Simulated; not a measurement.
RuPbO₃, space group Pm-3m, a comparison of functionals at one structure

With the DFT code, driven from Python.

Contents of `rupbo3.cif`:
```cif
data_RuPbO3
_cell_length_a 4.000143
_cell_length_b 4.000143
_cell_length_c 4.000143
_cell_angle_alpha 90.00000
_cell_angle_beta 90.00000
_cell_angle_gamma 90.00000
_symmetry_space_group_name_H-M 'P 1'
_symmetry_Int_Tables_number 1
loop_
_symmetry_equiv_pos_as_xyz
'x, y, z'
loop_
_atom_site_label
_atom_site_type_symbol
_atom_site_fract_x
_atom_site_fract_y
_atom_site_fract_z
Ru1 Ru    0.000000    0.000000    0.000000
Pb2 Pb    0.500000    0.500000    0.500000
O3 O    0.000000    0.000000    0.500000
O4 O    0.000000    0.500000    0.000000
O5 O    0.500000    0.000000    0.000000
```

The cells in order, each with its output:

In [1]:
```python
import warnings

import dft as az
from ase.io import read
```

In [2]:
```python
warnings.simplefilter("ignore", az.DeckWarning)
```

In [3]:
```python
atoms = read("rupbo3.cif")
structure = az.Crystal.from_ase(atoms)
```

In [4]:
```python
[site.symbol for site in structure.resolved().sites]
```
Out [4]:
```text
['Ru', 'Pb', 'O', 'O', 'O']
```

In [5]:
```python
job = (
    structure.calculation()
    .occupations("fermi_dirac", width=0.15)
    .pseudopotentials("paw")
    .kpoints(spacing=0.29)
    .basis(470)
)
```

In [6]:
```python
rows = []
for value in ["blyp", "lda", "pbesol"]:
    r = job.functional(value).run(threads=1).report
    rows.append((value, r["free_energy_ev"] / len(r["lattice"]["sites"]), r["n_iterations"], r["n_kpoints"]))
```

In [7]:
```python
print("  functional   F/atom (eV)    iterations      k-points")
for row in rows:
    print(f"{str(row[0]):>12s}  {row[1]:12.5f}  {row[2]:12d}  {row[3]:12d}")
```
```text
  functional   F/atom (eV)    iterations      k-points
        blyp   -3906.54238             7            20
         lda   -3804.73566             7            20
      pbesol   -3850.23799             7            20
```

Spin is left out of this run. BLYP can be off by several per cent in the lattices of metals, and by several GPa in the pressure at a fixed cell. The mesh is modest for a metal, so energies can be off by several to tens of meV an atom and pressures by half a GPa or more; differences at equal mesh fare better. The smearing is wide enough that free energy and stress hold a thermal part of the electrons. Spin-orbit coupling, which matters for elements this heavy, is left out. This cell is a computed structure, which may not be the phase found in nature. Total energies of different functionals can't be compared; pressures, moments and gaps at this one structure can. Hardware and time: 8.3 s on 1 thread of Arm Neoverse V1, on a shared host, peak memory 0.47 GiB.

(Lines on the test bed's own set-up are left out of the output.)
